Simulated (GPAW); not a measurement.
Crystal: As.

```
As
1.0
     2.70368    0.00000    0.00000
     0.00000    2.70368    0.00000
     0.00000    0.00000    2.70368
As
1
Direct
  0.50000 0.50000 0.50000
```

This isn't the form of As at room conditions, which is rhombohedral.

* Program: GPAW 26.7.0
* Task: relaxation of cell and atoms
* Functional: PBEsol
* Dispersion: D4
* Potentials or basis: PAW data sets generated in the run's folder for this functional
* Cutoff: 600 eV
* Basis: pw
* k mesh: 10 × 10 × 10
* Occupations: fermi-dirac, width 0.05 eV
* Spin: no spin polarisation

At the start: pressure -3.6 GPa; volume 19.76 Å³/atom.

Problem. Where does the relaxation end?

Solution. Over 3 steps the energy falls by 9.1 meV/atom and the volume is 18.96 Å³/atom (-4.1 %); space group Pm-3m (No. 221, to 0.05 Å).

Step by step:
```csv
step,energy change (eV),largest force (eV/Å),pressure (GPa),volume (Å³)
1,0.0000,0.0000,-3.61,19.76
2,-0.0065,0.0000,-1.99,19.39
3,-0.0091,0.0000,0.11,18.96
```

Final structure:
```
As
1.0
     2.66643    0.00000    0.00000
     0.00000    2.66643    0.00000
     0.00000    0.00000    2.66643
As
1
Direct
  0.50000 0.50000 0.50000
```

Caveat: the real-space grid changes only in steps as the cell moves; pairwise dispersion overbinds metals, which lowers pressure and volume.

The PBEsol+D4 cell relaxation behind this took 13 s of wall time on one thread of Arm Neoverse V2. The host was shared with other jobs, which can slow a run.
